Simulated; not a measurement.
Ba₂SiO₄, one structure, two calculations

Cell: a Materials Project structure (computed, not necessarily an observed phase), taken as it stands.

```cif
data_Ba2SiO4
_symmetry_space_group_name_H-M 'Pnma'
_symmetry_Int_Tables_number 62
_cell_length_a 7.5594
_cell_length_b 5.8278
_cell_length_c 10.2839
_cell_angle_alpha 90.000
_cell_angle_beta 90.000
_cell_angle_gamma 90.000
loop_
_atom_site_label
_atom_site_type_symbol
_atom_site_symmetry_multiplicity
_atom_site_Wyckoff_symbol
_atom_site_fract_x
_atom_site_fract_y
_atom_site_fract_z
Ba1 Ba 4 c 0.4919 0.2500 0.8063
Ba5 Ba 4 c 0.6602 0.2500 0.4149
Si Si 4 c 0.7283 0.2500 0.0801
O13 O 8 d 0.1935 0.9802 0.8491
O21 O 4 c 0.8073 0.2500 0.9303
O25 O 4 c 0.9873 0.7500 0.5839
```

One atom of each set is listed.

First run. All values are calculated (DFT, PBE, plane waves and PAW, scalar-relativistic, 420 eV cutoff, Γ-centred 3×4×2 k-points, Fermi–Dirac smearing 0.02 eV), not measured.

```csv
site,V_zz (10²¹ V/m²),η
Ba1,-8.51,0.96
Ba5,5.86,0.81
Si,0.90,0.76
O13,2.80,0.29
O21,3.27,0.22
O25,3.47,0.14
```

Second run. The same atoms and settings, except that the functional is r2SCAN and the cutoff is 500 eV.

**Question.** Given the first result, estimate the second.

**Answer.** 

```tsv
site	V_zz	η	change of V_zz
Ba1	-8.90	0.97	-0.39
Ba5	6.19	0.82	+0.33
Si	0.91	0.74	+0.01
O13	2.82	0.31	+0.02
O21	3.33	0.23	+0.06
O25	3.40	0.13	-0.07
```

The largest change of V_zz is on Ba1, from -8.51 to -8.90. In per cent, |V_zz| changes by +5 to +6 on Ba, +1 on Si, -2 to +2 on O (all sites that start above 0.5).

Without spin–orbit coupling (the program notes it for Ba) the gradients can shift by some per cent, and by up to a factor of two, as the program warns.
For the first run: The largest force is 0.5 eV/Å, so the atoms aren't at the calculated equilibrium and relaxing them would move these values.

Time and hardware: of two timed runs behind this (inputs of 28 atoms), the shorter took 83 s of wall time and the longer 3.1 min, on one thread of Arm Neoverse V1. Launch command: `dft run input.yaml --threads 1 --pin off --max-ram 2560MiB --backend cpu --events-out ev --progress --plain --runs-dir out`. The hosts were shared, so the times are rough. The program was a development build.
